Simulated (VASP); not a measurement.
Wanted: the native input for a VASP 6.6.1 run.

- Task: band structure
- Functional: r2SCAN
- Potentials or basis: VASP PAW PBE potentials, release 64 (P, Al)
- Cutoff: 520 eV
- k mesh: 8 × 8 × 8
- Occupations: gaussian, width 0.02 eV
- Spin: no spin polarisation
- Ladder: gaps
- Further INCAR settings: ALGO = Normal; EDIFF = 1e-07

The structure of AlP lies in POSCAR:

```
AlP
1.0
    0.0000000000      2.7255000000      2.7255000000
    2.7255000000      0.0000000000      2.7255000000
    2.7255000000      2.7255000000      0.0000000000
P Al
1 1
Direct
    0.7500000000      0.7500000000      0.7500000000
    0.0000000000      0.0000000000      0.0000000000
```

One way to write it, as run:

INCAR

```
PREC     = Accurate       # precision mode
ENCUT    = 520            # plane-wave cutoff, eV
EDIFF    = 1E-7           # SCF threshold, eV
ISMEAR   = 0              # smearing method
SIGMA    = 0.02           # smearing width, eV
LREAL    = False          # projectors in reciprocal space
LASPH    = True           # aspherical terms in the spheres
NELM     = 100            # most SCF steps
ALGO     = Normal         # electronic algorithm
ISIF     = 2              # what is computed and relaxed
LWAVE    = False          # write WAVECAR
LCHARG   = False          # write CHGCAR
METAGGA  = R2SCAN         # meta-GGA
LMIXTAU  = True
```

KPOINTS

```
regular mesh
0
Gamma
  8 8 8
```

KPOINTS_OPT

```
path GXWKGLUWLK,UX
15
line-mode
reciprocal
 0.0000000000  0.0000000000  0.0000000000  G
 0.5000000000  0.0000000000  0.5000000000  X

 0.5000000000  0.0000000000  0.5000000000  X
 0.5000000000  0.2500000000  0.7500000000  W

 0.5000000000  0.2500000000  0.7500000000  W
 0.3750000000  0.3750000000  0.7500000000  K

 0.3750000000  0.3750000000  0.7500000000  K
 0.0000000000  0.0000000000  0.0000000000  G

 0.0000000000  0.0000000000  0.0000000000  G
 0.5000000000  0.5000000000  0.5000000000  L

 0.5000000000  0.5000000000  0.5000000000  L
 0.6250000000  0.2500000000  0.6250000000  U

 0.6250000000  0.2500000000  0.6250000000  U
 0.5000000000  0.2500000000  0.7500000000  W

 0.5000000000  0.2500000000  0.7500000000  W
 0.5000000000  0.5000000000  0.5000000000  L

 0.5000000000  0.5000000000  0.5000000000  L
 0.3750000000  0.3750000000  0.7500000000  K

 0.6250000000  0.2500000000  0.6250000000  U
 0.5000000000  0.0000000000  0.5000000000  X
```

Potentials or basis: VASP PAW PBE potentials, release 64 (P, Al).

Command:

```sh
$ cat potpaw_PBE.64/P/POTCAR potpaw_PBE.64/Al/POTCAR > POTCAR
$ mpirun -np 1 vasp_std > vasp.out
```

Results of the run:

```json
{
 "Pressure": "1.1 GPa",
 "Band gap on the k mesh": "1.90 eV, indirect (least direct gap 4.05 eV)",
 "Band gap along the path": "1.90 eV, indirect (least direct gap 4.05 eV)"
}
```

Caveat: the PAW data sets were made with another functional, which shifts forces and pressure a little.

It took 71 s on 1 thread of AMD EPYC 9R45 96-Core Processor (Zen 5), on a shared host, peak memory 0.14 GiB.
